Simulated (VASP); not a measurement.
Write an ASE script for VASP 6.6.1 that does the following.

```
Task                   : single point
Functional             : LDA
Potentials or basis    : VASP PAW LDA potentials, release 64 (Ru_pv, Si)
Cutoff                 : 520 eV
k mesh                 : 9 × 9 × 9
Occupations            : gaussian, width 0.05 eV
Spin                   : no spin polarisation
Further INCAR settings : ALGO = Normal; EDIFF = 1.00e-06
```

The structure of SiRu lies in POSCAR:

```
SiRu
1.0
    2.9161240700      0.0000000000      0.0000000000
    0.0000000000      2.9161240700      0.0000000000
    0.0000000000      0.0000000000      2.9161240700
Ru Si
1 1
Direct
    0.0000000000      0.0000000000      0.0000000000
    0.5000000000      0.5000000000      0.5000000000
```

The cell comes from a database or a generator and needn't be the stable form of this composition.

These files were run (other wordings do the same):

run.py

```python
from ase.calculators.vasp import Vasp
from ase.dft.bandgap import bandgap
from ase.io import read

atoms = read('POSCAR')
calc = Vasp(
    directory='calc',
    xc='lda',
    pp='LDA',
    setups='materialsproject',
    prec='Accurate',
    encut=520,
    ediff=1e-06,
    ismear=0,
    sigma=0.05,
    lreal=False,
    lasph=True,
    nelm=100,
    algo='Normal',
    isif=2,
    lwave=False,
    lcharg=False,
    kpts=[9, 9, 9],
    gamma=True,
)
atoms.calc = calc

print('energy (eV):', atoms.get_potential_energy())
print('free energy (eV):', atoms.get_potential_energy(force_consistent=True))
print('forces (eV/A):')
print(atoms.get_forces())
print('stress (eV/A^3, Voigt):', atoms.get_stress())
print('Fermi level (eV):', calc.get_fermi_level())
gap, top, bottom = bandgap(calc)
print('band gap (eV):', gap, 'from (spin, k, band)', top, 'to', bottom)
```

Potentials or basis: VASP PAW LDA potentials, release 64 (Ru_pv, Si).

Launch:

```bash
$ python run.py
```

Results of the run:

| Quantity | Value |
| --- | --- |
| Pressure | -5.5 GPa |
| Band gap on the k mesh | none (metal or under the smearing width) |

It used 7.5 s of CPU time on 1 thread of Intel(R) Xeon(R) Platinum 8559C (Emerald Rapids) (shared host), which was overloaded at the time.
